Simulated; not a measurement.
Al3Cu: a faulty run and its cure

Intended: Al3Cu, PBEsol, plane waves and PAW. The input:

```yaml
crystal:
  lattice:
    - [2.7784054294, 0.0, 0.0]
    - [0.0, 2.7784054294, 0.0]
    - [0.0, 0.0, 7.51340341]
  atoms:
    - { symbol: Al, position: [0.0, 0.0, 0.5], spin: 2.0 }
    - { symbol: Al, position: [0.5, 0.5, 0.22611551] }
    - { symbol: Al, position: [0.5, 0.5, 0.77388449] }
    - { symbol: Cu, position: [0.0, 0.0, 0.0] }
basis:
  ecutwfc: 420
kpoints:
  mp_grid: { grid: [16, 16, 6] }
hamiltonian:
  xc: pbesol
scf:
  occupations: { method: gaussian, width: 0.1 }
output:
  forces: true
  stress: true
  eigenvalues: true
  populations: true
magnetization:
  spin_polarized: false
```

Command:

```bash
dft run input.yaml --threads 1 --pin off --max-ram 2560MiB --backend cpu --events-out ev --progress --plain --runs-dir out
```

The program printed:

```text
Error: inconsistent input (magnetization.spin_polarized): false but per-atom `spin:`, `per_species`, `initial_magnetization`, `magnetic_field`, or `spin_locking` is set
```

**Question.** Name the fault and the cure.

**Answer.** The fault is starting moments without spin polarisation. Moments need two spin channels. The cure is the moments removed, as this run is meant to be without spin (a magnetic crystal would need spin polarisation switched on instead).

Mended input, as a difference:

```diff
 crystal:
   atoms:
-    - { symbol: Al, position: [0.0, 0.0, 0.5], spin: 2.0 }
+    - { symbol: Al, position: [0.0, 0.0, 0.5] }
-magnetization:
-  spin_polarized: false
```

With the mended input the run converges and gives a largest force of 0.222 eV/Å, a pressure of 0.92 GPa.

The mended run took 14 s on 1 thread of Intel(R) Xeon(R) Platinum 8175M CPU @ 2.50GHz (Skylake/Cascade Lake), on a shared host, peak memory 0.5 GiB.